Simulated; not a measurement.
**Stress against strain in BeSe**

```xyz
2
Lattice="0.0000 2.5350 2.5350 2.5350 0.0000 2.5350 2.5350 2.5350 0.0000" Properties=species:S:1:pos:R:3 pbc="T T T"
Be    0.0000    0.0000    0.0000
Se    3.8025    3.8025    3.8025
```

Atoms are numbered in the order listed.

The cell is COD entry 9008837, as deposited and not checked against the literature; nothing was relaxed. It differs from other determinations.

These are results of an electronic-structure code, DFT, LDA, all-electron LAPW, scalar-relativistic, not measurements.

Sampling and basis: a Γ-centred 10×10×10 k mesh, Fermi–Dirac smearing of 0.02 eV, basis error target 1 meV/atom, no spin polarisation.

The strain is applied along the Cartesian axes of the cell as listed (γ is the engineering shear, twice εxy = εyz = εzx). Fractional coordinates are held (clamped ions).

σ is the change of stress from the unstrained cell, whose pressure is 0.58 GPa (positive in compression); in σ tension is positive, so slopes are stress–strain coefficients at that pressure.

Only quantities that a quadratic follows smoothly over the whole series are listed; rougher ones are left out.

```
      γ  σxy (GPa)
-0.0200      -1.83
-0.0100      -0.90
 0.0000       0.00
 0.0200       1.69
```

Q: Fit the series and read off the stiffness at zero strain.

A: Least-squares fits y = p0 + p1 x + p2 x² to the rows give σxy (GPa): p1 = 88, p2 = -170. So C44 (clamped ions) = 88 GPa.

Q: One run, at γ = 0.0100, is withheld. Predict its row.

A: The fits give 0.86; the run gave 0.86.

Cost: 5 timed runs behind this (inputs of 2 atoms) needed 8.5 to 20 s of wall time each (median 18 s), on one thread of Arm Neoverse V2 or Intel Xeon Platinum 8488C (Sapphire Rapids). Launch command: `dft run input.yaml --threads 1 --pin off --max-ram 3072MiB --backend cpu --events-out ev --progress --plain --runs-dir out`. The hosts were shared, and the program was a development build.
